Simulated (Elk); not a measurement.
BP, 2 atoms in the cell. It takes space group F-43m (No. 216, cubic). Conventional cell: a = 4.538 Å, b = 4.538 Å, c = 4.538 Å, α = 90.00°, β = 90.00°, γ = 90.00°. P (site symmetry -43m) has 4 B at 1.97 Å as nearest neighbours. B (site symmetry -43m) is surrounded by 4 P at 1.97 Å. 

* Program: Elk 11.2.3 (patched build)
* Task: band structure
* Functional: TB-mBJ
* Potentials or basis: APW+lo
* rgkmax: 8
* k mesh: 10 × 10 × 10
* Occupations: fermi-dirac, width 0.05 eV
* Spin: no spin polarisation
* Band path: G-X-W-K-G-L-U-W-L-K
* Local orbitals added to the species files: ["P d"]
* tasks: [0, 21]
* Muffin-tin radii: B 1.56, P 1.9 bohr
* gmaxvr: 14
* lmaxapw: 9
* lmaxo: 8
* nrmtscf: 1.5
* nempty: 8
* epsengy: 1e-05
* maxscl: 120
* mixtype: 1
* beta0: 0.15
* metagga: yes

Potentials or basis: APW+lo.

Command:

```bash
$ OMP_NUM_THREADS=4 elk
```

Hardware: 4 threads of Intel(R) Xeon(R) Platinum 8375C CPU @ 2.90GHz (Ice Lake), with other jobs on the host.

Question: How long does it take, and how much memory?

Answer: Run time: 47 s on 4 threads of Intel(R) Xeon(R) Platinum 8375C CPU @ 2.90GHz (Ice Lake), on a shared host, peak memory 0.16 GiB. Counts: scf iterations 18, k points 73, basis 281.
